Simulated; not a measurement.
# ZrS: a single-point run

The task is a single-point run on ZrS. The structure is shown as the input types it.

The COD entry's cell or inner coordinates are ideal or old and differ from later refinements, so a difference from it is no clean test against experiment.

Method: DFT, PBE, all-electron PAW with datasets made for the crystal, scalar-relativistic.

## Step 1: Starting point

Symmetry: I4/mmm, No. 139, tetragonal system. Conventional cell: a = 3.768 Å, b = 3.768 Å, c = 5.250 Å, α = 90.00°, β = 90.00°, γ = 90.00°. Around Zr (site symmetry 4/mmm) lie 6 S at 2.62 to 2.66 Å. S (site symmetry 4/mmm) has 6 Zr at 2.62 to 2.66 Å in its first shell of neighbours.

Structure file:

```cif
data_structure
_symmetry_space_group_name_H-M 'P 1'
_symmetry_Int_Tables_number 1
_cell_length_a 3.7403
_cell_length_b 3.7403
_cell_length_c 3.7680
_cell_angle_alpha 59.754
_cell_angle_beta 59.754
_cell_angle_gamma 60.491
_cell_volume 37.27
loop_
_atom_site_label
_atom_site_type_symbol
_atom_site_fract_x
_atom_site_fract_y
_atom_site_fract_z
_atom_site_occupancy
Zr1 Zr 0.00000 0.00000 0.00000 1
S1 S 0.50000 0.50000 0.50000 1
```

## Step 2: The calculation

input.yaml reads:

```yaml
crystal:
  lattice:
    - [0.0, 2.664375, 2.625]
    - [2.664375, 0.0, 2.625]
    - [2.664375, 2.664375, 0.0]
  atoms:
    - { symbol: Zr, position: [0.0, 0.0, 0.0] }
    - { symbol: S, position: [0.5, 0.5, 0.5] }
kpoints:
  mp_grid: { grid: [9, 9, 9] }
scf:
  occupations: { method: methfessel_paxton, width: 2.0 }
  max_iter: 60
hamiltonian:
  xc: pbe
  pseudopotentials: { kind: all_electron, datasets: crystal }
output:
  forces: true
  stress: true
  eigenvalues: true
  efg: { contact_densities: true }
```

The run is started by

```console
> dft run input.yaml --threads 1 --pin off --max-ram 2048MiB --backend cpu --events-out ev --progress --plain --runs-dir out
```

**Question.** How will this run end, and is anything wrong with its input?

The program finished normally, with warnings (crystal datasets made, gradients without spin orbit). That alone doesn't make the input a sound one.

The suspect setting: scf.occupations.method is methfessel_paxton; scf.occupations.width is 2.0. Occupations are smeared over electronvolts, wider than many features of the bands.

Run again and compare: set scf.occupations.method to fermi_dirac and scf.occupations.width to 0.03.

Of two timed runs behind this (inputs of 2 atoms), the shorter needed 3.3 s of wall time and the longer 3.6 s, on one thread of AMD EPYC 9R45 (Zen 5). The hosts were shared, and the program was a development build.
